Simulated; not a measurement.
## Zr2O (Pn-3m), rigid cleavage

The calculation used an electronic-structure code, DFT r2SCAN, scalar-relativistic, plane waves, PAW. Cutoff 500 eV, Γ-centred 10×10×5 k-points, Gaussian smearing of 0.15 eV. No spin polarisation. Energies are free energies at this smearing, counted from the undisturbed cell; pressure is positive in compression.

The starting cell (relaxed at this level; with this scan's settings it stands at -0.1 GPa; it needn't be the usual structure):

```
Zr O
1.0
     0.00000   -4.84573    0.00000
     0.00000    0.00000   -4.84573
     9.69145    0.00000    0.00000
Zr O
8 4
Direct
  0.75000 0.25000 0.06250
  0.75000 0.25000 0.56250
  0.75000 0.75000 0.31250
  0.75000 0.75000 0.81250
  0.25000 0.75000 0.06250
  0.25000 0.75000 0.56250
  0.25000 0.25000 0.31250
  0.25000 0.25000 0.81250
  0.00000 0.00000 0.93750
  0.00000 0.00000 0.43750
  0.50000 0.50000 0.18750
  0.50000 0.50000 0.68750
```

The cut lies on the cell's a–b face, a (1 0 0) plane (indices in the standard cell, whose axes needn't be the Cartesian ones shown) of area 23.48 Å², between layers 1.21 Å apart. Vector c is lengthened by d along the normal with the atoms' Cartesian places fixed: one unrelaxed cut a cell. The cell is metallic on the mesh throughout.

```csv
d (Å),energy (J/m²)
0.00,0.00
0.50,0.65
1.00,1.77
3.00,3.65
```

Problem. Predict the traction dE/dd (GPa) at each point.

Solution.
| d (Å) | traction dE/dd (GPa) |
| --- | --- |
| 0.00 | 0.1 |
| 0.50 | 21.3 |
| 1.00 | 21.1 |
| 3.00 | 2.3 |

Cost: 4 runs of about 19 core-minutes in all, on Arm Neoverse V2 (shared hosts).